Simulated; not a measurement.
LaGe3Rh:

```
CELL_PARAMETERS angstrom
-2.21609 2.21609 5.05065
2.21609 -2.21609 5.05065
2.21609 2.21609 -5.05065
ATOMIC_POSITIONS crystal
La 0.57868 0.57868 0.00000
Rh 0.23888 0.23888 0.00000
Ge 0.00038 0.00038 0.00000
Ge 0.84193 0.34193 0.50000
Ge 0.34193 0.84193 0.50000
```

The cell is a database's computed one.

Base run:

- Program: an electronic-structure code
- Functional: PBE
- Potentials or basis: built-in PAW
- Cutoff: 420 eV (not typed: the program's choice for these potentials)
- k mesh: 7 × 7 × 7
- Occupations: fermi-dirac, width 0.05 eV
- Spin: spin-orbit coupling, no magnetisation

Its results: band gap on the k mesh none (metal or under the smearing width); pressure 2.0 GPa; largest force 0.094 eV/Å.

Task: The run is repeated on the same cell with these changes: functional from PBE to LDA. What comes out?

Result: Band gap on the k mesh none (metal or under the smearing width); pressure -5.1 GPa; largest force 0.131 eV/Å.

LDA binds more tightly than PBE, so the same cell stands under less pressure.

Caveats: the PAW data sets come from PBE, with cores solved anew for the run's functional, which leaves a small shift of forces and pressure (some runs).

Wall-clock times with 5 atoms in the input: LDA band structure with spin-orbit coupling, 2.9 min; PBE band structure with spin-orbit coupling, 3 min. They ran on 2 threads of Intel Xeon Platinum 8488C (Sapphire Rapids). The times give a sense of scale, and aren't a controlled comparison. The hosts were shared, so the times are rough. The program was a development build.
